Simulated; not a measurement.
LiAlSi₂H₂O₇, one structure, two calculations

Cell: a Materials Project structure (computed, not necessarily an observed phase).

```xyz
26
Lattice="4.9921 0.0000 0.0000 -0.0070 7.7057 0.0000 -0.0140 -3.5950 7.9222" Properties=species:S:1:pos:R:3 pbc="T T T"
Li    4.3329   -0.1200    2.3815
Li    1.8160    4.1047    5.4532
Al    4.3557   -1.7443    4.9136
Al    1.8310    0.3587    0.7920
Si    1.5001    3.5684    0.8615
Si    1.8605    5.8548    3.0144
Si    3.9904    0.6068    7.1037
Si    4.3110    3.7460    7.0788
H     3.3618    1.8210    3.8469
H     3.9682    2.3743    2.5359
H     0.8556    2.1034    4.0870
H     1.4804    1.6192    5.4183
O     1.6349    2.2447    4.6831
O     0.9109    4.0965    7.2343
O     4.1483    2.1724    6.6670
O     3.6753    4.6049    5.8350
O     4.4369   -0.2953    5.8620
O     0.9704    5.5126    4.3443
O     1.2086   -0.6387    2.1269
O     3.5388   -0.0453    0.5559
O     1.6653    2.0217    1.2495
O     4.9221    3.9041    0.5125
O     1.9625    4.4710    2.1381
O     3.3793   -1.4284    3.4735
O     2.4086    0.3854    7.4865
O     4.1379    1.7173    3.2393
```

Sites (sets of like atoms) are named by element and the number of their first atom in this list.

First run. Level of theory: DFT, PBE, plane waves and PAW, scalar-relativistic, 420 eV cutoff, Γ-centred 5×3×3 k-points, Fermi–Dirac smearing 0.02 eV.

```json
{"site": "Al3", "atom": "3", "V_zz (10²¹ V/m²)": "-0.90", "η": "0.36"}
{"site": "Al4", "atom": "4", "V_zz (10²¹ V/m²)": "-0.92", "η": "0.47"}
{"site": "Si6", "atom": "6", "V_zz (10²¹ V/m²)": "0.96", "η": "0.15"}
{"site": "Si7", "atom": "7", "V_zz (10²¹ V/m²)": "-1.98", "η": "0.17"}
{"site": "H10", "atom": "10", "V_zz (10²¹ V/m²)": "3.98", "η": "0.10"}
{"site": "H11", "atom": "11", "V_zz (10²¹ V/m²)": "3.32", "η": "0.12"}
{"site": "O13", "atom": "13", "V_zz (10²¹ V/m²)": "-13.93", "η": "0.81"}
{"site": "O15", "atom": "15", "V_zz (10²¹ V/m²)": "9.48", "η": "0.09"}
{"site": "O18", "atom": "18", "V_zz (10²¹ V/m²)": "6.68", "η": "0.64"}
{"site": "O21", "atom": "21", "V_zz (10²¹ V/m²)": "7.31", "η": "0.04"}
{"site": "O23", "atom": "23", "V_zz (10²¹ V/m²)": "9.63", "η": "0.18"}
{"site": "O24", "atom": "24", "V_zz (10²¹ V/m²)": "6.69", "η": "0.60"}
{"site": "O25", "atom": "25", "V_zz (10²¹ V/m²)": "9.04", "η": "0.36"}
{"site": "O26", "atom": "26", "V_zz (10²¹ V/m²)": "-13.96", "η": "0.80"}
```

Second run. The same atoms and settings, except that the functional is PBEsol.

Q: What does the second run give?

A: 

```csv
site,atom,V_zz,η,change of V_zz
Al3,3,-0.89,0.37,+0.01
Al4,4,-0.91,0.47,+0.01
Si6,6,0.95,0.15,-0.01
Si7,7,-1.97,0.17,+0.01
H10,10,4.03,0.10,+0.05
H11,11,3.36,0.12,+0.04
O13,13,-13.41,0.81,+0.52
O15,15,9.29,0.09,-0.19
O18,18,6.56,0.65,-0.12
O21,21,7.14,0.03,-0.17
O23,23,9.46,0.18,-0.17
O24,24,6.56,0.62,-0.13
O25,25,8.88,0.36,-0.16
O26,26,-13.44,0.81,+0.52
```

The largest change of V_zz is on O26, from -13.96 to -13.44. In per cent, |V_zz| changes by 0 on Al, -1 on Si, +1 on H, -4 to -2 on O (all sites that start above 0.5). The table leaves out 12 of the 26 sites, with |V_zz| up to 9.02; their tensors move by 0.16 at most along any direction. The statements above cover all sites.

The lattice is static: at room temperature water may turn and average the couplings of its hydrogen.
For the first run: With these PAW files V_zz is typically within 2 to 3 % of all-electron values, but misses above 10 % occur on Li.

Time and hardware: of two timed runs behind this (inputs of 26 atoms), the shorter took 2.5 min of wall time and the longer 3 min, on one thread of Intel Xeon at 2.5 GHz (Skylake/Cascade Lake). Launch command: `dft run input.yaml --threads 1 --pin off --max-ram 3072MiB --backend cpu --events-out ev --progress --plain --runs-dir out`. The hosts were shared, so the times are rough. The program was a development build.
